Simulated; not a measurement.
## One input, then a changed one: NaCNO

First run: DFT, LDA, all-electron PAW with datasets made for the crystal, scalar-relativistic.

Command: `dft run input.yaml --threads 1 --pin off --max-ram 3072MiB --backend cpu --events-out ev --progress --plain --runs-dir out` It took 22 s on 1 thread of Intel(R) Xeon(R) 6975P-C (Granite Rapids), on a shared host, peak memory 1.2 GiB.

```yaml
crystal:
  lattice:
    - [1.8362941924, 1.0601849463, 5.064873833]
    - [-1.8362941924, 1.0601849463, 5.064873833]
    - [0.0, -2.1203698926, 5.064873833]
  atoms:
    - { symbol: Na, position: [0.50524, 0.50524, 0.50524] }
    - { symbol: C, position: [0.000782, 0.000782, 0.000782] }
    - { symbol: "N", position: [0.922202, 0.922202, 0.922202] }
    - { symbol: O, position: [0.081775, 0.081775, 0.081775] }
kpoints:
  mp_grid: { grid: [6, 6, 6] }
scf:
  occupations: { method: fermi_dirac, width: 0.03 }
hamiltonian:
  xc: lda
  pseudopotentials: { kind: all_electron, datasets: crystal }
output:
  forces: true
  stress: true
  eigenvalues: true
  efg: { contact_densities: true }
```

The cell is Materials Project entry mp-546500, used as a structure alone.

This run: the undistorted cell.

It converges in 10 SCF iterations at a pressure of -4.97 GPa, largest force 0.944 eV/Å.

A second input differs as follows:

```diff
 kpoints:
-  mp_grid: { grid: [6, 6, 6] }
+  mp_grid: { grid: [1, 1, 1] }
 scf:
   occupations: { method: fermi_dirac, width: 0.03 }
+  max_iter: 50
 hamiltonian:
```

Question: What is wrong with it, and what does the program do?

Answer: The change was made to test one k-point for a small cell. The run converges in 10 SCF iterations at a pressure of 2.95 GPa, largest force 3.197 eV/Å, free energy +0.69 eV/atom against the first run's. Compare each number with the sound run's before taking it for a property of the system. The log ends:
```
  atom   1  Na V_zz =    -0.234338   η = 0.0000   by run symmetry: allowed
            electrostatic potential = -971.874296 V   contact ρ = 5840.019278 e/Å³
  atom   2  C  V_zz =    -2.775202   η = 0.0000   by run symmetry: allowed
            electrostatic potential = -406.325453 V   contact ρ = 851.123114 e/Å³
  atom   3  N  V_zz =    +1.170230   η = 0.0000   by run symmetry: allowed
            electrostatic potential = -507.335959 V   contact ρ = 1388.062997 e/Å³
  atom   4  O  V_zz =   +12.844137   η = 0.0000   by run symmetry: allowed
            electrostatic potential = -613.979881 V   contact ρ = 2121.833200 e/Å³
--- Band table (eV) ---
  k-point 0: bands = ["-47.8887", "-20.4536", "-20.3615", "-20.3615", "-18.8485", "-14.1514", "-5.4099", "-2.6601", "-2.6601", "-1.9543", "1.0243", "1.0243", "5.0494", "9.0130"]
```
